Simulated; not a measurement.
Crystal: SiO2.

```
Si O
1.0
     8.27706    0.00000    0.00000
     0.00000    4.40434    2.48102
     0.00000   -4.40434    2.48102
Si O
4 8
Cartesian
  0.5187 1.4465 2.4589
  4.6573 -1.4465 2.4589
  3.6198 1.4465 2.4589
  7.7583 -1.4465 2.4589
  7.9185 1.9088 3.7283
  4.1385 0.0000 1.9679
  0.3586 -1.9088 3.7283
  6.2078 -1.3758 2.8908
  3.7800 -1.9088 3.7283
  2.0693 1.3758 2.8908
  4.4971 1.9088 3.7283
  0.0000 0.0000 1.9679
```

The cell comes from a database or a generator and needn't be the stable form of this composition.

| Property | Result |
| --- | --- |
| Program | unnamed code |
| Task | single point |
| Functional | PBE |
| Potentials or basis | built-in PAW |
| Cutoff | 420 eV (not typed: the program's choice for these potentials) |
| k mesh | 4 × 6 × 6 |
| Occupations | fermi-dirac, width 0.05 eV |
| Spin | no spin polarisation |

On this cell: pressure 4.5 GPa; largest force 0.273 eV/Å; band gap on the k mesh 5.80 eV, direct.

The same run follows on a disturbed copy (atoms moved at random, drawn with an rms of 0.05 Å):

```
Si O
1.0
     8.27706    0.00000    0.00000
     0.00000    4.40434    2.48102
     0.00000   -4.40434    2.48102
Si O
4 8
Direct
  0.06492 0.65884 0.34202
  0.56425 0.34046 0.66311
  0.44353 0.66936 0.33849
  0.93439 0.32436 0.65982
  0.96059 0.96847 0.53466
  0.50419 0.39699 0.39273
  0.04006 0.53744 0.97445
  0.74991 0.42195 0.74170
  0.45818 0.54617 0.97353
  0.24915 0.74758 0.43532
  0.54035 0.96790 0.53925
  0.00507 0.39960 0.39724
```

What does the disturbed cell give?

The energy moves by +30.3 meV/atom; pressure 5.3 GPa; largest force 3.829 eV/Å; band gap on the k mesh 5.64 eV, direct.

Forces on the atoms (eV/Å):
```
Si   0.323  2.348 -0.685
Si  -1.170 -0.918 -0.656
Si  -3.147 -0.577 -1.801
Si   2.134  0.982  1.068
O   -0.754 -0.463  0.037
O    0.100 -0.217 -0.193
O   -0.116  0.089 -0.287
O   -0.010  0.217  0.367
O    0.087  0.298 -0.357
O    2.103 -0.050 -0.064
O    1.850  1.375  3.057
O   -1.401 -3.083 -0.487
```

Stress tensor (GPa, compression positive):
```
6.11 0.53 1.93
0.53 4.43 3.02
1.93 3.02 5.36
```

A k mesh can miss the band edges.

Cost: of two timed runs behind this (PBE single point; inputs of 12 atoms), the shorter needed 5.5 s of wall time and the longer 11 s, on 4 threads of Arm Neoverse V2. Launch command: `dft run input.yaml --threads 4 --pin off --max-ram 11264MiB --backend cpu --events-out ev --progress --plain --runs-dir out`. The hosts were shared, and the program was a development build.
